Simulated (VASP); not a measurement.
# TaS2 in VASP: notebook

The runs below take TaS2 through single point, with PBE.

Everything below comes from runs of VASP 6.6.1. Logs are shortened: lines on timing, memory, paths and dates and some standing lists are left out, and cuts for length are marked.

## 1. Starting point

The cell holds a slab with vacuum, 3 atoms: a = 3.340 Å, b = 3.340 Å, c = 20.790 Å, α = 90.00°, β = 90.00°, γ = 120.00°.

## 2. Single point, PBE, spin-orbit coupling, no magnetisation

Contents of INCAR:

```
SYSTEM = TaS2
PREC = Accurate
ENCUT = 520
EDIFF = 1E-7
ISMEAR = 0
SIGMA = 0.05
LREAL = .FALSE.
LASPH = .TRUE.
NELM = 60
ALGO = Fast
ISIF = 2
LWAVE = .FALSE.
LCHARG = .FALSE.
LNONCOLLINEAR = .TRUE.
MAGMOM = 0 0 0 0 0 0 0 0 0
LORBIT = 11
LSORBIT = .TRUE.
GGA_COMPAT = .FALSE.
LMAXMIX = 4
LDIPOL = .TRUE.
IDIPOL = 3
DIPOL = 0.5 0.5 0.500
GGA = PE
NBANDS = 36
LVHAR = .TRUE.
LVACPOTAV = .TRUE.
```

Contents of KPOINTS:

```
regular mesh
0
G
  12 12 1
  0 0 0
```

Contents of POSCAR:

```
TaS2                                    
1.0
    3.3398581772     -0.0000000000      0.0000000000
   -1.6699290886      2.8924020285     -0.0000000000
    0.0000000000      0.0000000000     20.7904773326
  Ta              S             
     1     2
Direct
     0.0000000000000000    0.0000000000000000    0.5000000000000000
     0.3333333329999988    0.6666666670000012    0.4247804184655132
     0.3333333329999988    0.6666666670000012    0.5752195815344868
```

Potentials or basis: VASP PAW PBE potentials, release 64 (Ta_pv, S).

On the command line:

```console
cat potpaw_PBE.64/Ta_pv/POTCAR potpaw_PBE.64/S/POTCAR > POTCAR
mpirun -np 1 vasp_ncl > vasp.out
```

OUTCAR:

```text
SYSTEM = TaS2
   PREC = Accurate
   ENCUT = 520
   EDIFF = 1E-7
   ISMEAR = 0
   LREAL = .FALSE.
   LASPH = .TRUE.
   NELM = 60
   ISIF = 2
   LNONCOLLINEAR = .TRUE.
   LORBIT = 11
   LSORBIT = .TRUE.
   GGA = PE

 ion  position               nearest neighbor table
   1  0.000  0.000  0.500-   2 2.48   3 2.48   2 2.48   3 2.48   2 2.48   3 2.48
   2  0.333  0.667  0.425-   1 2.48   1 2.48   1 2.48
   3  0.333  0.667  0.575-   1 2.48   1 2.48   1 2.48

  LATTYP: Found a hexagonal cell.
 ALAT       =     3.3398581772
 C/A-ratio  =     6.2249581358

  Lattice vectors:

 A1 = (   3.3398581772,   0.0000000000,   0.0000000000)
 A2 = (  -1.6699290886,   2.8924020285,   0.0000000000)
 A3 = (   0.0000000000,   0.0000000000,  20.7904773326)

Analysis of symmetry for initial positions (statically):
=====================================================================
 Subroutine PRICEL returns:
 Original cell was already a primitive cell.

 Routine SETGRP: Setting up the symmetry group for a
 hexagonal supercell.

 Subroutine GETGRP returns: Found 12 space group operations
 (whereof 12 operations were pure point group operations)
 out of a pool of 24 trial point group operations.

The static configuration has the point symmetry D_3h.

Analysis of symmetry for dynamics (positions and initial velocities):
=====================================================================
 Subroutine PRICEL returns:
 Original cell was already a primitive cell.

 Routine SETGRP: Setting up the symmetry group for a
 hexagonal supercell.

 Subroutine GETGRP returns: Found 12 space group operations
 (whereof 12 operations were pure point group operations)
 out of a pool of 24 trial point group operations.

The dynamic configuration has the point symmetry D_3h.

Analysis of structural, dynamic, and magnetic symmetry:
=====================================================================
 Subroutine PRICEL returns:
 Original cell was already a primitive cell.
[... 1094 lines left out ...]
  Direction    XX          YY          ZZ          XY          YZ          ZX
  --------------------------------------------------------------------------------------
  -------------------------------------------------------------------------------------
  Total        0.0682896      0.0682896     -0.0679401      0.0000000     -0.0000000      0.0000000
  in kB        0.5447709      0.5447709     -0.5419830      0.0000000     -0.0000000      0.0000000
  external PRESSURE =       0.1825196 kB  Pullay stress =       0.0000000 kB

 VOLUME and BASIS-vectors are now :
 -----------------------------------------------------------------------------
  energy-cutoff  :      520.00
  volume of cell :      200.84
      direct lattice vectors                 reciprocal lattice vectors
     3.339858177  0.000000000  0.000000000     0.299413911  0.172866702  0.000000000
    -1.669929089  2.892402028  0.000000000     0.000000000  0.345733404  0.000000000
     0.000000000  0.000000000 20.790477333     0.000000000  0.000000000  0.048098944

 POSITION                                       TOTAL-FORCE (eV/Angst)
 -----------------------------------------------------------------------------------
      0.00000      0.00000     10.39524        -0.000000      0.000000     -0.000000
     -0.00000      1.92827      8.83139         0.000000      0.000000      0.014250
     -0.00000      1.92827     11.95909         0.000000     -0.000000     -0.014250
 -----------------------------------------------------------------------------------
    total drift:                                0.000002     -0.000001     -0.000000

  FREE ENERGIE OF THE ION-ELECTRON SYSTEM (eV)
  ---------------------------------------------------
  free  energy   TOTEN  =       -23.9019910840 eV

  energy  without entropy=      -23.8977335668  energy(sigma->0) =      -23.89986233

 vacuum level on the upper side and lower side of the slab         3.066         3.066

 Spin-Orbit-Coupling matrix elements

 Ion:    1  E_soc:     -1.3464711
 l=   1
     0.0000000    -0.2048925    -0.2076056
    -0.2048925     0.0000000    -0.2048925
    -0.2076056    -0.2048925     0.0000000
 l=   2
     0.0000000    -0.0031210     0.0000000    -0.0031210    -0.0220536
    -0.0031210     0.0000000    -0.0092997    -0.0027077    -0.0031210
     0.0000000    -0.0092997     0.0000000    -0.0092997     0.0000000
    -0.0031210    -0.0027077    -0.0092997     0.0000000    -0.0031210
    -0.0220536    -0.0031210     0.0000000    -0.0031210     0.0000000
 l=   3
     0.0000000     0.0000000     0.0000000     0.0000000     0.0000000     0.0000000     0.0000000
     0.0000000     0.0000000     0.0000000     0.0000000     0.0000000     0.0000000     0.0000000
     0.0000000     0.0000000     0.0000000     0.0000000     0.0000000     0.0000000     0.0000000
     0.0000000     0.0000000     0.0000000     0.0000000     0.0000000     0.0000000     0.0000000
[... 29 lines left out ...]
 l=   2
     0.0000000     0.0000000     0.0000000     0.0000000     0.0000000
     0.0000000     0.0000000     0.0000000     0.0000000     0.0000000
     0.0000000     0.0000000     0.0000000     0.0000000     0.0000000
     0.0000000     0.0000000     0.0000000     0.0000000     0.0000000
     0.0000000     0.0000000     0.0000000     0.0000000     0.0000000
 l=   3
     0.0000000     0.0000000     0.0000000     0.0000000     0.0000000     0.0000000     0.0000000
     0.0000000     0.0000000     0.0000000     0.0000000     0.0000000     0.0000000     0.0000000
     0.0000000     0.0000000     0.0000000     0.0000000     0.0000000     0.0000000     0.0000000
     0.0000000     0.0000000     0.0000000     0.0000000     0.0000000     0.0000000     0.0000000
     0.0000000     0.0000000     0.0000000     0.0000000     0.0000000     0.0000000     0.0000000
     0.0000000     0.0000000     0.0000000     0.0000000     0.0000000     0.0000000     0.0000000
     0.0000000     0.0000000     0.0000000     0.0000000     0.0000000     0.0000000     0.0000000

 total charge

# of ion       s       p       d       tot
------------------------------------------
    1        0.296   6.209   2.287   8.793
    2        1.351   2.379   0.000   3.730
    3        1.351   2.379   0.000   3.730
--------------------------------------------------
tot          2.999  10.967   2.287  16.253

 magnetization (x)

# of ion       s       p       d       tot
------------------------------------------
    1        0.000   0.000   0.000   0.000
    2        0.000   0.000   0.000   0.000
    3        0.000   0.000   0.000   0.000
--------------------------------------------------
tot          0.000   0.000   0.000   0.000

 magnetization (y)

# of ion       s       p       d       tot
------------------------------------------
    1       -0.000   0.000   0.000   0.000
    2        0.000   0.000   0.000   0.000
    3        0.000   0.000   0.000   0.000
--------------------------------------------------
tot          0.000   0.000   0.000   0.000

 magnetization (z)

# of ion       s       p       d       tot
------------------------------------------
    1       -0.000   0.000  -0.000  -0.000
    2        0.000   0.000   0.000   0.000
    3        0.000  -0.000   0.000  -0.000
--------------------------------------------------
tot         -0.000  -0.000  -0.000  -0.000
```

Wall time 14 min (1 thread of Intel Xeon Platinum 8559C (Emerald Rapids), shared host); peak memory 1.1 GiB.

What came out:

```yaml
Free_energy: -23.9020 eV
Largest_force: 0.014 eV/Å
Valence_electrons_inside_the_program's_atomic_spheres: Ta 8.79; S 3.73
Work_function_of_the_upper_face: 5.90 eV
Work_function_of_the_lower_face: 5.90 eV
```

Forces on the atoms (eV/Å):
```
Ta   0.000  0.000  0.000
S    0.000  0.000  0.014
S    0.000  0.000 -0.014
```

## 3. Single point, PBE

Contents of INCAR:

```
SYSTEM = TaS2
PREC = Accurate
ENCUT = 500
EDIFF = 1E-7
ISMEAR = 0
SIGMA = 0.05
LREAL = .FALSE.
LASPH = .TRUE.
NELM = 60
ALGO = Fast
ISIF = 2
LWAVE = .FALSE.
LCHARG = .FALSE.
LDIPOL = .TRUE.
IDIPOL = 3
DIPOL = 0.5 0.5 0.500
GGA = PE
NBANDS = 16
LVHAR = .TRUE.
LVACPOTAV = .TRUE.
```

Contents of KPOINTS:

```
regular mesh
0
G
  18 18 1
  0 0 0
```

POSCAR is that of step 2.

Potentials or basis: VASP PAW PBE potentials, release 64 (Ta, S).

On the command line:

```console
cat potpaw_PBE.64/Ta/POTCAR potpaw_PBE.64/S/POTCAR > POTCAR
mpirun -np 1 vasp_std > vasp.out
```

It took 89 s on 1 thread of Intel Xeon Platinum 8559C (Emerald Rapids), shared host; peak memory 0.35 GiB.

The run converged. Its results:

- Free energy: -23.2561 eV
- Largest force: 0.052 eV/Å
- Band gap on the k mesh: none (metal or under the smearing width)
- Work function of the upper face: 5.92 eV
- Work function of the lower face: 5.92 eV

Forces on the atoms (eV/Å):
```
Ta   0.000  0.000  0.000
S    0.000  0.000  0.052
S    0.000  0.000 -0.052
```

Levels at points of the mesh, in eV from the Fermi level:
```csv
k point,band 5,band 6,band 7,band 8,band 9,band 10,band 11,band 12
"(0.00, 0.00, 0.00)",-2.42,-1.52,-1.30,-1.30,1.02,3.24,3.24,3.33
"(0.50, 0.00, 0.00)",-3.78,-2.88,-1.54,-1.25,-0.25,3.56,3.93,4.44
```

Spin-orbit coupling is left out, which matters for the levels of Ta.

## 4. Single point, PBE

Changes to INCAR since step 3:

```diff
@@ -2,3 +2,3 @@
 PREC = Accurate
-ENCUT = 500
+ENCUT = 520
 EDIFF = 1E-7
@@ -17,3 +17,3 @@
 GGA = PE
-NBANDS = 16
+NBANDS = 18
 LVHAR = .TRUE.
```

Contents of KPOINTS:

```
regular mesh
0
G
  12 12 1
  0 0 0
```

POSCAR is that of step 3.

Potentials or basis: VASP PAW PBE potentials, release 64 (Ta_pv, S).

On the command line:

```console
cat potpaw_PBE.64/Ta_pv/POTCAR potpaw_PBE.64/S/POTCAR > POTCAR
mpirun -np 1 vasp_std > vasp.out
```

OUTCAR:

```text
SYSTEM = TaS2
   PREC = Accurate
   ENCUT = 520
   EDIFF = 1E-7
   ISMEAR = 0
   LREAL = .FALSE.
   LASPH = .TRUE.
   NELM = 60
   ISIF = 2
   GGA = PE

 ion  position               nearest neighbor table
   1  0.000  0.000  0.500-   2 2.48   3 2.48   2 2.48   3 2.48   2 2.48   3 2.48
   2  0.333  0.667  0.425-   1 2.48   1 2.48   1 2.48
   3  0.333  0.667  0.575-   1 2.48   1 2.48   1 2.48

  LATTYP: Found a hexagonal cell.
 ALAT       =     3.3398581772
 C/A-ratio  =     6.2249581358

  Lattice vectors:

 A1 = (   3.3398581772,   0.0000000000,   0.0000000000)
 A2 = (  -1.6699290886,   2.8924020285,   0.0000000000)
 A3 = (   0.0000000000,   0.0000000000,  20.7904773326)

Analysis of symmetry for initial positions (statically):
=====================================================================
 Subroutine PRICEL returns:
 Original cell was already a primitive cell.

 Routine SETGRP: Setting up the symmetry group for a
 hexagonal supercell.

 Subroutine GETGRP returns: Found 12 space group operations
 (whereof 12 operations were pure point group operations)
 out of a pool of 24 trial point group operations.

[... 166 lines left out ...]

 val. band max:       -2.8892218355   @ k =   0.1667   0.1667   0.0000
 cond. band min:      -2.8157429246   @ k =   0.2500  -0.0000   0.0000
 fundamental gap:      0.0734789109
 Fermi energy:        -2.8370779716

 k-point     1 :       0.0000    0.0000    0.0000
  band No.  band energies     occupation
      1     -37.4080      2.00000
      2     -37.3042      2.00000
      3     -37.3042      2.00000
      4     -16.8316      2.00000
      5     -15.2865      2.00000
      6      -8.3948      2.00000
[... 376 lines left out ...]
      5     -14.6830      2.00000
      6      -7.7589      2.00000
[... 10 lines left out ...]
     17       4.1879      0.00000
     18       4.3611      0.00000

------------------------ aborting loop because EDIFF is reached ----------------------------------------

  FORCE on cell =-STRESS in cart. coord.  units (eV):
  Direction    XX          YY          ZZ          XY          YZ          ZX
  --------------------------------------------------------------------------------------
  -------------------------------------------------------------------------------------
  Total       -0.0144348     -0.0144348     -0.0154918      0.0000000      0.0000000      0.0000000
  in kB       -0.1151516     -0.1151516     -0.1235834      0.0000000      0.0000000      0.0000000
  external PRESSURE =      -0.1179622 kB  Pullay stress =       0.0000000 kB

 VOLUME and BASIS-vectors are now :
 -----------------------------------------------------------------------------
  energy-cutoff  :      520.00
  volume of cell :      200.84
      direct lattice vectors                 reciprocal lattice vectors
     3.339858177  0.000000000  0.000000000     0.299413911  0.172866702  0.000000000
    -1.669929089  2.892402028  0.000000000     0.000000000  0.345733404  0.000000000
     0.000000000  0.000000000 20.790477333     0.000000000  0.000000000  0.048098944

 POSITION                                       TOTAL-FORCE (eV/Angst)
 -----------------------------------------------------------------------------------
      0.00000      0.00000     10.39524        -0.000000      0.000000      0.000000
     -0.00000      1.92827      8.83139         0.000000      0.000000     -0.002318
     -0.00000      1.92827     11.95909         0.000000      0.000000      0.002318
 -----------------------------------------------------------------------------------
    total drift:                                0.000002     -0.000001     -0.000000

  FREE ENERGIE OF THE ION-ELECTRON SYSTEM (eV)
  ---------------------------------------------------
  free  energy   TOTEN  =       -23.2186295202 eV

  energy  without entropy=      -23.2158537169  energy(sigma->0) =      -23.21724162

 vacuum level on the upper side and lower side of the slab         3.069         3.069
```

stdout:

```text
POSCAR found type information on POSCAR TaS
 POSCAR found :  2 types and       3 ions
 scaLAPACK will be used
 LDA part: xc-table for (Slater+PW92), standard interpolation
 POSCAR, INCAR and KPOINTS ok, starting setup
 FFT: planning ... GRIDC
 FFT: planning ... GRID_SOFT
 FFT: planning ... GRID
 WAVECAR not read
 entering main loop
 -----------------------------------------------------------------------------
|                                                                             |
|           W    W    AA    RRRRR   N    N  II  N    N   GGGG   !!!           |
|           W    W   A  A   R    R  NN   N  II  NN   N  G    G  !!!           |
|           W    W  A    A  R    R  N N  N  II  N N  N  G       !!!           |
|           W WW W  AAAAAA  RRRRR   N  N N  II  N  N N  G  GGG   !            |
|           WW  WW  A    A  R   R   N   NN  II  N   NN  G    G                |
|           W    W  A    A  R    R  N    N  II  N    N   GGGG   !!!           |
|                                                                             |
|     Did not find any points to average over, which means that no vacuum     |
|     field-free region was found. Please increase the size of  your cell     |
|     in the dimension of the dipole correction to obtain accurate            |
|     workfunction values.                                                    |
|                                                                             |
 -----------------------------------------------------------------------------
```

Run time: 78 s. Hardware: 1 thread of Intel Xeon Platinum 8559C (Emerald Rapids), shared host; peak memory 0.35 GiB.

What came out:

| Item | Value |
| --- | --- |
| Free energy | -23.2186 eV |
| Band gap on the k mesh | none (metal or under the smearing width) |
| Work function of the upper face | 5.91 eV |
| Work function of the lower face | 5.91 eV |

Forces in eV/Å, atoms in the order of the input:
```
Ta   0.000  0.000  0.000
S    0.000  0.000 -0.002
S    0.000  0.000  0.002
```

## 5. The runs side by side

| potentials or basis | spin | k mesh | cutoff (eV) | further INCAR settings | gap on the mesh (eV) | largest force (eV/Å) | work function (eV) |
| --- | --- | --- | --- | --- | --- | --- | --- |
| VASP PAW PBE potentials, release 64 (Ta_pv, S) | SOC, no magnetisation | 12 × 12 × 1 | 520 | ALGO = Fast; EDIFF = 1e-07; NBANDS = 36 | - | 0.01 | 5.90 |
| VASP PAW PBE potentials, release 64 (Ta, S) | off | 18 × 18 × 1 | 500 | ALGO = Fast; EDIFF = 1e-07; NBANDS = 16 | none | 0.05 | 5.92 |
| VASP PAW PBE potentials, release 64 (Ta_pv, S) | off | 12 × 12 × 1 | 520 | ALGO = Fast; EDIFF = 1e-07; NBANDS = 18 | none | - | 5.91 |

Alike in all rows: task single point; level PBE; cell as given; smearing gaussian 0.05 eV.

Total energies depend on the potentials used, so only differences within one code and one set of settings carry meaning.
